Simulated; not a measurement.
The system is MnRh.

```
Rh Mn
1.0
     3.04400    0.00000    0.00000
     0.00000    3.04400    0.00000
     0.00000    0.00000    3.04400
Rh Mn
1 1
Direct
  0.50000 0.50000 0.50000
  0.00000 0.00000 0.00000
```

Base run:

| Property | Result |
| --- | --- |
| Program | unnamed code |
| Functional | r2SCAN |
| Potentials or basis | built-in PAW |
| Cutoff | 500 eV (not typed: the program's choice for these potentials) |
| k mesh | 9 × 9 × 9 |
| Occupations | fermi-dirac, width 0.05 eV |
| Spin | collinear spin, ferromagnetic start |
| Starting moments | [0.6, 4.0] μB |

Its results: band gap on the k mesh none (metal or under the smearing width); pressure -3.8 GPa; net moment 4.13 μB per cell; site moments Rh +0.42; Mn +3.73 μB.

Problem. The run is repeated on the same cell with these changes: functional from r2SCAN to PBE; cutoff from 500 eV (not typed: the program's choice for these potentials) to 420 eV (not typed: the program's choice for these potentials); occupations from fermi-dirac, width 0.05 eV to gaussian, width 0.012 eV. What comes out?

Solution. Band gap on the k mesh none (metal or under the smearing width); pressure -2.0 GPa; net moment 4.10 μB per cell; site moments Rh +0.53; Mn +3.47 μB.

Caveats: the magnetic or orbital state may not be the lowest (some runs); the PAW data sets come from PBE, with cores solved anew for the run's functional, which leaves a small shift of forces and pressure (some runs).

Wall-clock times with 2 atoms in the input: PBE single point, 6.5 s; r2SCAN band structure, 18 s. They ran on 2 threads of Intel Xeon at 2.5 GHz (Skylake/Cascade Lake). Launch command: `dft run input.yaml --threads 2 --pin off --max-ram 5632MiB --backend cpu --events-out ev --progress --plain --runs-dir out`. The times give a sense of scale, and aren't a controlled comparison. The hosts were shared, and the program was a development build.
